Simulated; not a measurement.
A sublattice moved along a line in NaScO$_{2}$

Theory: DFT PBEsol, scalar-relativistic, plane waves, PAW. The runs took a 420 eV cutoff, a Γ-centred 9×9×9 mesh and Gaussian smearing (0.05 eV). No spin polarisation. Energies are free energies at this smearing, counted from the undisturbed cell; pressure is positive in compression.

Reference structure (as given, not relaxed at this level; it stands at -5.2 GPa, and it needn't be the usual structure):

```yaml
crystal:
  lattice:
    - [1.58300, 0.91395, 5.42333]
    - [-1.58300, 0.91395, 5.42333]
    - [0.00000, -1.82789, 5.42333]
  atoms:
    - { symbol: Na, position: [0.50000, 0.50000, 0.50000] }
    - { symbol: Sc, position: [0.00000, 0.00000, 0.00000] }
    - { symbol: O, position: [0.26200, 0.26200, 0.26200] }
    - { symbol: O, position: [0.73800, 0.73800, 0.73800] }
```

Every O atom is moved by x along the Cartesian unit vector (0.000, 1.000, 0.000); the cell and all other atoms stay fixed.

| x (Å) | ΔE (meV/cell) |
| --- | --- |
| -0.5000 | 972.4 |
| -0.2500 | 176.6 |
| 0.0000 | 0.0 |
| 0.1250 | 39.5 |
| 0.3750 | 462.8 |

Q: Predict the pressure (GPa) at each point.

A:
```csv
x (Å),pressure (GPa)
-0.5000,11.1
-0.2500,-1.3
0.0000,-5.2
0.1250,-4.2
0.3750,3.8
```

Time and hardware: 5 of the runs behind this (PBEsol single point; inputs of 4 atoms) needed 3 to 10 s of wall time each (median 9.1 s), on one thread (processor not recorded). Launch command: `dft run input.yaml --threads 1 --pin off --max-ram 1228MiB --backend cpu --events-out ev --progress --plain --runs-dir out`. The program was a development build.
